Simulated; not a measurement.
The system is WSeS, a slab with vacuum.

```
W Se S
1.0
     3.24783    0.00000    0.00000
    -1.62392    2.81270    0.00000
     0.00000    0.00000   22.77338
W Se S
2 2 2
Direct
  0.33333 0.66667 0.45132
  0.00000 0.00000 0.15055
  0.00000 0.00000 0.37720
  0.00000 0.00000 0.52538
  0.33333 0.66667 0.21810
  0.33333 0.66667 0.08305
```

Base run:

- Program: an electronic-structure code
- Functional: LDA
- Potentials or basis: built-in PAW
- Cutoff: 420 eV (not typed: the program's choice for these potentials)
- k mesh: 9 × 9 × 2
- Occupations: fermi-dirac, width 0.05 eV
- Spin: no spin polarisation

Its results: band gap on the k mesh 0.79 eV, direct; largest force 0.398 eV/Å.

Problem. The run is repeated on the same cell with these changes: functional from LDA to r2SCAN; cutoff from 420 eV (not typed: the program's choice for these potentials) to 500 eV (not typed: the program's choice for these potentials). What comes out?

Solution. Band gap on the k mesh 0.88 eV, direct; largest force 0.028 eV/Å.

Caveats: spin-orbit coupling is left out, which moves the levels of the heavy elements; the PAW data sets come from PBE, with cores solved anew for the run's functional, which leaves a small shift of forces and pressure.

Wall-clock times with 6 atoms in the input: LDA band structure, 72 s on 2 threads of AMD EPYC 7R13 (Zen 3); r2SCAN band structure, 79 s on 2 threads of AMD EPYC 7R43 (Zen 3). Each time covers all that its run computed. The hosts were shared with other jobs. The program was a development build.
